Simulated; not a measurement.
# HBr: a single-point run

Aim: a sound single-point run of HBr. The structure is shown as the input types it.

Program: an electronic-structure code. Level of theory: DFT, r2SCAN, all-electron LAPW, scalar-relativistic. These are calculated values, not measurements.

5 further runs of the same task are left out: 5 that didn't finish.

### Step 1. Starting point

The structure is orthorhombic, space group Cmc2_1 (No. 36). Conventional cell: a = 3.444 Å, b = 2.862 Å, c = 2.885 Å, α = 90.00°, β = 90.00°, γ = 90.00°. Around H (site symmetry m) lie 1 Br at 0.77 Å. Br (site symmetry m) is surrounded by 1 H at 0.77 Å.

As a file:

```cif
data_structure
_symmetry_space_group_name_H-M 'Cmc2_1'
_symmetry_Int_Tables_number 36
_cell_length_a 3.4438
_cell_length_b 2.8622
_cell_length_c 2.8852
_cell_angle_alpha 90.000
_cell_angle_beta 90.000
_cell_angle_gamma 90.000
_cell_volume 28.44
loop_
_atom_site_label
_atom_site_type_symbol
_atom_site_symmetry_multiplicity
_atom_site_Wyckoff_symbol
_atom_site_fract_x
_atom_site_fract_y
_atom_site_fract_z
_atom_site_occupancy
H1 H 4 a 0.50000 0.55593 0.68171 1
Br1 Br 4 a 0.50000 0.74863 0.49729 1
```

### Step 2. The calculation

input.yaml reads:

```yaml
crystal:
  lattice:
    - [1.72190196, -1.43112258, 0.0]
    - [1.72190196, 1.43112258, 0.0]
    - [0.0, 0.0, 2.88523498]
  atoms:
    - { symbol: H, position: [0.05592978, 0.94407022, 0.31828762] }
    - { symbol: H, position: [0.94407022, 0.05592978, 0.81828762] }
    - { symbol: Br, position: [0.24863407, 0.75136593, 0.50271238] }
    - { symbol: Br, position: [0.75136593, 0.24863407, 0.00271238] }
kpoints:
  mp_grid: { grid: [5, 5, 4] }
scf:
  occupations: { method: fermi_dirac, width: 0.03 }
  max_iter: 100
hamiltonian:
  xc: r2scan
  pseudopotentials: { kind: all_electron, lapw: { basis_error: 0.001 } }
output:
  forces: true
  stress: true
  eigenvalues: true
  populations: true
```

Run with:

```console
$ dft run input.yaml --threads 1 --pin off --max-ram 3072MiB --backend cpu --events-out ev --progress --plain --runs-dir out
```

**Question.** How will this run end, and is anything wrong with its input?

The run converged and reported no error. It gives a pressure of 1741 GPa and a largest force of 118.7 eV/Å, which is large; a structure far from rest gives such values too, whatever the setting.

The structure is shrunk by the factor 0.529 between bohr and ångström. The shortest distance in the input is 0.77 Å, between atoms 1 (H) and 3 (Br).

What to do: give the lengths in the unit that the input reads.

Of two timed runs behind this (inputs of 4 atoms), the shorter took 1.8 min of wall time and the longer 5 min, on one thread of Arm Neoverse V1. The hosts were shared, so the times are rough. The program was a development build.
